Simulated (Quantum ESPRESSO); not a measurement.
Input of a Quantum ESPRESSO 7.5 run:

The input scf.in:

```
&CONTROL
  calculation = 'scf'
  prefix = 'pwscf'
  outdir = './tmp'
  pseudo_dir = './pseudo'
/
&SYSTEM
  ibrav = 0
  nat = 2
  ntyp = 2
  ecutwfc = 66
  nbnd = 20
  occupations = 'smearing'
  smearing = 'fd'
  degauss = 0.00367493
  force_symmorphic = .true.
/
&ELECTRONS
  conv_thr = 4d-10
  electron_maxstep = 120
  mixing_beta = 0.5
/
ATOMIC_SPECIES
Hg   200.5920 Hg.upf
S     32.0600 S.upf
CELL_PARAMETERS angstrom
   0.0000000000    2.8456490172    2.8456490172
   2.8456490172    0.0000000000    2.8456490172
   2.8456490172    2.8456490172    0.0000000000
ATOMIC_POSITIONS crystal
Hg     0.0000000000    0.0000000000    0.0000000000
S      0.7500000000    0.7500000000    0.7500000000
K_POINTS automatic
8 8 8 0 0 0
```

Contents of nscf.in:

```
&CONTROL
  calculation = 'nscf'
  prefix = 'pwscf'
  outdir = './tmp'
  pseudo_dir = './pseudo'
/
&SYSTEM
  ibrav = 0
  nat = 2
  ntyp = 2
  ecutwfc = 66
  nbnd = 63
  occupations = 'smearing'
  smearing = 'fd'
  degauss = 0.00367493
  force_symmorphic = .true.
/
&ELECTRONS
  conv_thr = 1d-08
  diago_full_acc = .true.
  diago_thr_init = 1d-06
/
ATOMIC_SPECIES
Hg   200.5920 Hg.upf
S     32.0600 S.upf
CELL_PARAMETERS angstrom
   0.0000000000    2.8456490172    2.8456490172
   2.8456490172    0.0000000000    2.8456490172
   2.8456490172    2.8456490172    0.0000000000
ATOMIC_POSITIONS crystal
Hg     0.0000000000    0.0000000000    0.0000000000
S      0.7500000000    0.7500000000    0.7500000000
K_POINTS automatic
4 4 4 0 0 0
```

Potentials or basis: PseudoDojo 0.4.1 SR PBEsol standard.

Command:

```console
$ OMP_NUM_THREADS=1 pw.x -in scf.in > scf.out
$ OMP_NUM_THREADS=1 pw.x -in nscf.in > nscf.out
```

Problem. What does it give for the band gap on the k mesh, mean-field level?

Solution. None (metal or under the smearing width).

Caveat: the k mesh is coarse (spacing up to 0.48 Å⁻¹), so the values aren't converged. The run has no spin-orbit coupling, so splittings on Hg are missing.

A run of the PBEsol single point behind this (2 atoms in its input) took 32 s (wall time) on one thread of Intel Xeon Platinum 8259CL (Skylake/Cascade Lake). The host was shared with other jobs.
